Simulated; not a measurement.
# Does this entry for AlH₃O₃ lie near equilibrium?

The cell is a computed structure from the Materials Project (it need not be an observed phase).

```cif
data_AlH3O3
_symmetry_space_group_name_H-M 'Pnma'
_symmetry_Int_Tables_number 62
_cell_length_a 5.0192
_cell_length_b 7.0484
_cell_length_c 5.0339
_cell_angle_alpha 90.000
_cell_angle_beta 90.000
_cell_angle_gamma 90.000
loop_
_atom_site_label
_atom_site_type_symbol
_atom_site_symmetry_multiplicity
_atom_site_Wyckoff_symbol
_atom_site_fract_x
_atom_site_fract_y
_atom_site_fract_z
Al Al 4 a 0.0000 0.5000 0.0000
H5 H 4 c 0.2634 0.2500 0.2938
H9 H 4 b 0.0000 0.0000 0.5000
H13 H 4 c 0.3486 0.2500 0.8527
O17 O 4 c 0.4426 0.2500 0.3762
O21 O 8 d 0.3383 0.0734 0.8486
```

One atom of each set is listed.

All values are calculated (DFT, PBE, plane waves and PAW, scalar-relativistic, 420 eV cutoff, Γ-centred 5×4×5 k-points, Fermi–Dirac smearing 0.02 eV), not measured.

Problem. Do the atoms and the cell lie near the calculated equilibrium?

Solution. Nearly. The largest force is 0.22 eV/Å, on atom 6 (H: 1 O at 0.99 Å; also 1 O at 1.82 Å), and the pressure is -0.6 GPa. Relaxing the atoms is still advisable, since electric field gradients respond to shifts of a few hundredths of an ångström.

Time and hardware: the run behind this (28 atoms in its input) took 24 s of wall time on one thread of Arm Neoverse V2. Command: `dft run input.yaml --threads 1 --pin off --max-ram 2560MiB --backend cpu --events-out ev --progress --plain --runs-dir out`. The host was shared, and the program was a development build.
